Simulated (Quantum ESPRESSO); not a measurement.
## CaS (Oldhamite) under changes of volume

One of the cells (22.979 Å³/atom); the others are scaled copies at fixed shape and fractional positions:

```
CELL_PARAMETERS angstrom
0.00000 2.84300 2.84300
2.84300 0.00000 2.84300
2.84300 2.84300 0.00000
ATOMIC_POSITIONS crystal
Ca 0.00000 0.00000 0.00000
S 0.50000 0.50000 0.50000
```

| Property | Result |
| --- | --- |
| Program | Quantum ESPRESSO 7.5 |
| Functional | PBE |
| Potentials or basis | SSSP 1.3 efficiency PBE |
| Cutoff | 748 eV |
| Density cutoff | 5987 eV |
| k mesh | 8 × 8 × 8 |
| Occupations | fermi-dirac, width 0.05 eV |
| Spin | no spin polarisation |

```tsv
volume (Å³/atom)	energy over the lowest point (meV/atom)	pressure (GPa)	gap on the mesh (eV)
21.600	24.21	5.0	2.20
22.060	12.21	3.4	2.26
22.519	4.44	2.0	2.31
22.979	0.49	0.8	2.35
23.439	0.00	-0.4	2.40
23.898	?	?	?
24.358	8.07	-2.4	2.47
```

**Question.** What does the run at 23.898 Å³/atom give?

**Answer.** Energy over the lowest point 2.62 meV/atom; pressure -1.4 GPa; gap on the mesh 2.44 eV.

Worked out: A Birch-Murnaghan fit of order 3 (a polynomial in V^(-2/3)) to the other rows has its minimum at 23.28 Å³/atom with B0 = V·E''(V) = 57 GPa and B' = 4.1. It gives 2.62 meV/atom at 23.898 Å³/atom, against the run's 2.62, and -dE/dV = -1.4 GPa, against -1.4. A parabola through the other rows of the gap, of slope 1.89 eV per unit of ln V there, gives 2.44 eV, against the run's 2.44.

Energies are extrapolated to zero smearing.

A mesh can miss the band edges.

Timing: 7 timed runs behind this (PBE single point; inputs of 2 atoms) took 23 to 30 s of wall time each (median 26 s), on one thread of Arm Neoverse V1. Launch command: `OMP_NUM_THREADS=1 pw.x -in pw.in > pw.out`. The hosts were shared with other jobs, which can slow a run.
